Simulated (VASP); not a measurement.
ZrS, 2 atoms in the cell. The structure is cubic, space group Fm-3m (No. 225). The conventional cell has a = 5.250 Å, b = 5.250 Å, c = 5.250 Å, α = 90.00°, β = 90.00°, γ = 90.00°. Around Zr (site symmetry m-3m) lie 6 S at 2.62 Å. S (site symmetry m-3m) is surrounded by 6 Zr at 2.62 Å. 

- Program: VASP 6.6.1
- Task: relaxation of cell and atoms
- Functional: PW91
- Potentials or basis: VASP PAW PBE potentials, release 64 (Zr_sv, S)
- Cutoff: 600 eV
- k mesh: 9 × 9 × 9
- Occupations: fermi-dirac, width 0.05 eV
- Spin: no spin polarisation
- Further INCAR settings: ALGO = Fast; EDIFF = 1e-07; IBRION = 2; EDIFFG = -0.01; NSW = 40; ISIF = 3

Potentials or basis: VASP PAW PBE potentials, release 64 (Zr_sv, S).

Launch:

```bash
$ cat potpaw_PBE.64/Zr_sv/POTCAR potpaw_PBE.64/S/POTCAR > POTCAR
$ mpirun -np 1 vasp_std > vasp.out
```

Hardware: 1 thread of Intel(R) Xeon(R) 6975P-C (Granite Rapids) (shared host).

How long does it take, and how much memory?

Wall time 66 s on 1 thread of Intel(R) Xeon(R) 6975P-C (Granite Rapids), on a shared host, peak memory 0.18 GiB. Counts: scf iterations 63, k points 35, ion steps 3.
